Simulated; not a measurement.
# AgPt3: convergence with ecutrho ratio

Input of the first run (ecutrho ratio 4); the others differ in this setting and in those tied to it:

The input input.yaml:

```yaml
crystal:
  lattice:
    - [3.9, 0.0, 0.0]
    - [0.0, 3.9, 0.0]
    - [0.0, 0.0, 3.9]
  atoms:
    - { symbol: Pt, position: [0.5, 0.5, 0.0] }
    - { symbol: Pt, position: [0.5, 0.0, 0.5] }
    - { symbol: Pt, position: [0.0, 0.5, 0.5] }
    - { symbol: Ag, position: [0.0, 0.0, 0.0] }
hamiltonian:
  xc: pbesol
  pseudopotentials: { kind: paw_fr }
magnetization:
  noncollinear: true
  spin_orbit: true
kpoints:
  mp_grid: { grid: [6, 6, 6] }
scf:
  occupations: { method: methfessel_paxton, width: 0.05 }
output:
  forces: true
  stress: true
  eigenvalues: true
basis:
  ecutrho_ratio: 4
```

Potentials or basis: built-in PAW.

Launch:

```bash
$ dft run input.yaml --threads 2 --pin off --max-ram 5632MiB --backend cpu --events-out ev --progress --plain --runs-dir out
```

Hardware: 2 threads of Arm Neoverse V2, on a shared host.

```csv
ecutrho ratio,"energy less the tightest run, at zero smearing (meV/atom)",SCF cycles,CPU time (s),peak memory (GiB)
4,0.00,8,17,0.59
5,0.00,8,17,0.6
6,0.00,8,18,0.61
8,0.00,8,18,0.66
10,0.00,8,18,0.7
12,0.00,8,18,0.74
```

Against the tightest run, the energy stays within 1 meV/atom from 4 on. The tightest run that finished is the yardstick and may itself not be fully converged.
